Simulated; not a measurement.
## Structures of NiSb₂: which is lowest?

Plane-wave DFT with scalar-relativistic PAW potentials, cutoff 420 eV, Γ-centred meshes chosen by cell and gap, Gaussian smearing with energies taken to zero width. Every cell was relaxed (cell and atoms) in a run of its own, within the symmetry of its start. Functional: PBE.

Relaxed structures (starts from databases or built by putting these elements on another compound's sites):
A. Pnnm, 6 atoms in the computed cell, a = 5.242 Å, b = 6.365 Å, c = 3.890 Å; sites (symmetry × multiplicity) Ni ..2/m × 2, Sb ..m × 4; start: database
B. P4_2/mnm, 6 atoms in the computed cell, a = 5.896 Å, c = 3.974 Å; sites (symmetry × multiplicity) Ni m.mm × 2, Sb m.2m × 4; start: built

Rank them by energy. Could pressure change the order?

```csv
structure,group,E − E(lowest) (meV/atom),V (Å³/atom),gap on mesh (eV)
A,Pnnm,0.0,21.64,0.00
B,P4_2/mnm,192,23.03,0.00
```

A is lowest, 192 meV/atom under B. The lowest is also the densest of these, so pressure wouldn't bring one of the others in at first order. Other structures may lie lower than all of these, and vibrations aren't counted.

Spin-orbit coupling is left out, which matters for the bands of heavy elements. Spin polarisation was left out, and a magnetic state may lie lower.

Time and hardware: of two timed runs behind this (PBE cell relaxation; inputs of 6 atoms), the shorter took 70 s of wall time and the longer 4.1 min, on one thread of Arm Neoverse V2 or Intel Xeon Platinum 8581C (Emerald Rapids). The hosts were shared, so the times are rough. The program was a development build.
